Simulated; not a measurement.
PbI2:

```xyz
3
Lattice="4.5550 0.0000 0.0000 -2.2775 3.9447 0.0000 0.0000 0.0000 6.9770" Properties=species:S:1:pos:R:3 pbc="T T T"
Pb    0.0000    0.0000    0.0000
I     2.2775    1.3149    5.1281
I     0.0000    2.6298    1.8489
```

Base run:

```yaml
Program: an electronic-structure code
Functional: PBE
Potentials_or_basis: all-electron LAPW, scalar-relativistic
Cutoff: 163 eV (chosen from the basis error)
Basis_error_allowed: 0.002 eV/atom
k_mesh: 7 × 7 × 4
Occupations: fermi-dirac, width 0.05 eV
Spin: no spin polarisation
```

Its results: band gap on the k mesh 2.22 eV, direct; pressure 1.8 GPa; largest force 0.173 eV/Å.

Question: The run is repeated on the same cell with these changes: functional from PBE to LDA. What comes out?

Answer: Band gap on the k mesh 2.03 eV, direct; pressure -1.0 GPa; largest force 0.069 eV/Å.

LDA binds more tightly than PBE, so the same cell stands under less pressure.

Caveats: spin-orbit coupling is left out, which as a rule narrows the gap of such compounds by several tenths of an eV; this functional lacks dispersion, which binds the layers, so the pressure and a relaxed spacing across them are unreliable (some runs).

Wall-clock times with 3 atoms in the input: LDA band structure, 22 s; PBE band structure, 22 s. They ran on 2 threads of Arm Neoverse V1. The times give a sense of scale, and aren't a controlled comparison. The hosts were shared with other jobs. The program was a development build.
